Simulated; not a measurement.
The system is BaSi2.

```
Ba Si
1.0
     4.06203    0.00000    0.00000
    -2.03101    3.51782    0.00000
     0.00000    0.00000    5.40911
Ba Si
1 2
Direct
  0.00000 0.00000 0.00000
  0.33333 0.66667 0.43576
  0.66667 0.33333 0.56424
```

The cell is a database's computed one.

| Item | Value |
| --- | --- |
| Program | unnamed code |
| Task | relaxation of cell and atoms |
| Functional | BLYP |
| Dispersion | D3(BJ) |
| Potentials or basis | built-in PAW |
| Cutoff | 420 eV (not typed: the program's choice for these potentials) |
| k mesh | 8 × 8 × 5 |
| Occupations | fermi-dirac, width 0.05 eV |
| Spin | no spin polarisation |

At the start: volume 25.76 Å³/atom.

How do energy, volume and symmetry change on relaxing?

It ends after 7 steps and the volume is 24.95 Å³/atom (-3.1 %); space group P-3m1 (No. 164, to 0.05 Å).

The path:
```csv
step,energy change (eV),largest force (eV/Å),volume (Å³)
1,0.0000,0.2488,77.29
2,-0.0183,0.1604,74.15
3,-0.0223,0.0088,75.04
4,-0.0224,0.0094,74.94
5,-0.0224,0.0003,74.85
6,-0.0224,0.0000,74.86
7,-0.0222,0.0001,74.86
```

Final structure:
```cif
data_structure
_symmetry_space_group_name_H-M 'P 1'
_symmetry_Int_Tables_number 1
_cell_length_a 4.0123
_cell_length_b 4.0123
_cell_length_c 5.3697
_cell_angle_alpha 90.000
_cell_angle_beta 90.000
_cell_angle_gamma 120.000
_cell_volume 74.86
loop_
_atom_site_label
_atom_site_type_symbol
_atom_site_fract_x
_atom_site_fract_y
_atom_site_fract_z
_atom_site_occupancy
Ba1 Ba 0.00000 0.00000 0.00000 1
Si1 Si 0.33333 0.66667 0.43030 1
Si2 Si 0.66667 0.33333 0.56970 1
```

Caveat: the plane-wave basis is chosen anew once the cell has moved, so the energies of steps on either side of that aren't comparable; the PAW data sets come from PBE, with cores solved anew for the run's functional, which leaves a small shift of forces and pressure.

Run time: the BLYP+D3(BJ) cell relaxation behind this (3 atoms in its input) needed 14 s of wall time on 2 threads of Arm Neoverse N1, with a peak memory of 0.37 GiB. Command: `dft run input.yaml --threads 2 --pin off --max-ram 5632MiB --backend cpu --events-out ev --progress --plain --runs-dir out`. The host was shared, and the program was a development build.
